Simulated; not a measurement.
Formation energy of LuAl2Ge2

Method: r²SCAN, scalar-relativistic; no spin polarisation; PAW, 500 eV, 8×8×6 k-mesh, Gaussian smearing of 0.05 eV. The datasets are the program's generated set soft_2.

The chain of runs began from a cell as deposited in COD, expanded in volume.

It takes space group P-3m1 (No. 164, trigonal). The conventional cell has a = 4.224 Å, b = 4.224 Å, c = 6.465 Å, α = 90.00°, β = 90.00°, γ = 120.00°. Lu (site symmetry -3m) has 6 Ge at 2.94 Å and 6 Al at 3.34 Å as nearest neighbours. Al (site symmetry 3m) is surrounded by 4 Ge at 2.52 to 2.55 Å. Around Ge (site symmetry 3m) lie 4 Al at 2.52 to 2.55 Å. (Shells end 15 % past the nearest neighbour.)

The elements were computed in their standard states with the same datasets, cutoff and functional. Total energies depend on the potentials used, so only differences within one code and one set of settings carry meaning.

Energy of the relaxed cell (5 atoms, smearing extrapolated to zero): -24432.374 eV. Elements, in eV/atom: Lu -14743.697, Al -540.408, Ge -4302.907.

Problem. What is the formation energy?

Solution. [-24432.374 − (1 × -14743.697 + 2 × -540.408 + 2 × -4302.907)] / 5 = -0.41 eV/atom, or -40 kJ per mole of atoms.

The value is for 0 K, without zero-point energy. A negative value shows stability against the elements alone, not against other compounds or structures.

The calculation's cell holds 59 valence electrons, an odd number. Without magnetic order each band takes two, so one stays part-filled and the crystal must be a metal. (Only strong correlation, outside this picture, could make a Mott insulator of it.)

Spin–orbit coupling, which matters for such heavy elements, is left out. Spin polarisation wasn't tried.

The r2SCAN single point behind this (5 atoms in its input) needed 31 s (wall time) on 4 threads of Intel Xeon Platinum 8488C (Sapphire Rapids), with a peak memory of 1 GiB. Command: `dft run input.yaml --threads 4 --pin off --max-ram 8192MiB --backend cpu --events-out ev --progress --plain --runs-dir out`. The host was shared with other jobs. The program was a development build.
